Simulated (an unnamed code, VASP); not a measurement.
## Cr in VASP and in the unnamed code

File INCAR:

```
SYSTEM = Cr
PREC = Accurate
ENCUT = 520
EDIFF = 1E-6
ISMEAR = 0
SIGMA = 0.15
LREAL = .False.
LASPH = .True.
NELM = 80
ALGO = Normal
ISIF = 2
LWAVE = .False.
LCHARG = .False.
GGA = PS
NBANDS = 12
```

Contents of KPOINTS:

```
Automatic mesh
0
Gamma
  24 24 24
  0 0 0
```

POSCAR

```
Cr
1.0
   -1.4419500000      1.4419500000      1.4419500000
    1.4419500000     -1.4419500000      1.4419500000
    1.4419500000      1.4419500000     -1.4419500000
Cr
1
Direct
    0.0000000000      0.0000000000      0.0000000000
```

Input for the unnamed code:

```yaml
crystal:
  lattice:
    - [-1.44195, 1.44195, 1.44195]
    - [1.44195, -1.44195, 1.44195]
    - [1.44195, 1.44195, -1.44195]
  atoms:
    - { symbol: Cr, position: [0.0, 0.0, 0.0] }
basis:
  ecutwfc: 420
kpoints:
  mp_grid: { grid: [24, 24, 24] }
hamiltonian:
  xc: pbesol
scf:
  occupations: { method: gaussian, width: 0.15 }
output:
  forces: true
  stress: true
  eigenvalues: true
  write_density: true
  write_potential: true
  elf: true
  volumetric_format: npy
```

Alike in both runs: task single point; functional PBEsol; k mesh 24 × 24 × 24; occupations gaussian, width 0.15 eV; no spin polarisation.

```csv
,VASP,unnamed code
version,VASP 6.6.1,unnamed code
potentials or method,"VASP PAW PBE potentials, release 64 (Cr_pv)","scalar-relativistic, plane waves, PAW"
plane-wave cutoff (eV),520,420
valence electrons in the cell,12,14
```

|  | VASP | unnamed code | unnamed code less VASP |
| --- | --- | --- | --- |
| gap on the k mesh at the Fermi level (eV) | none | none | - |
| pressure (GPa) | -18.1 | -17.7 | +0.45 |

A gap of «none» marks a metal or a gap that the smearing closes. The two sets of potentials don't hold the same shells in valence.

Caveats: so large a pressure means that the cell lies far from this level's equilibrium, or that cutoff or potentials fall short (VASP); the potentials were made for another functional, which shifts forces and pressure (VASP); the run has no spin polarisation. Spin polarisation is off, so any magnetic state and its effect on volume and gap are missing.

Time and hardware:

- unnamed code: 4.5 s of wall time on 1 thread of an Arm Neoverse V1, started by `dft run input.yaml --threads 1 --pin off --max-ram 2560MiB --backend cpu --events-out ev --progress --plain --runs-dir out`.

Each run was timed once on a shared host, so it is rough. A run may also have computed things that aren't shown. The unnamed code was a development build.
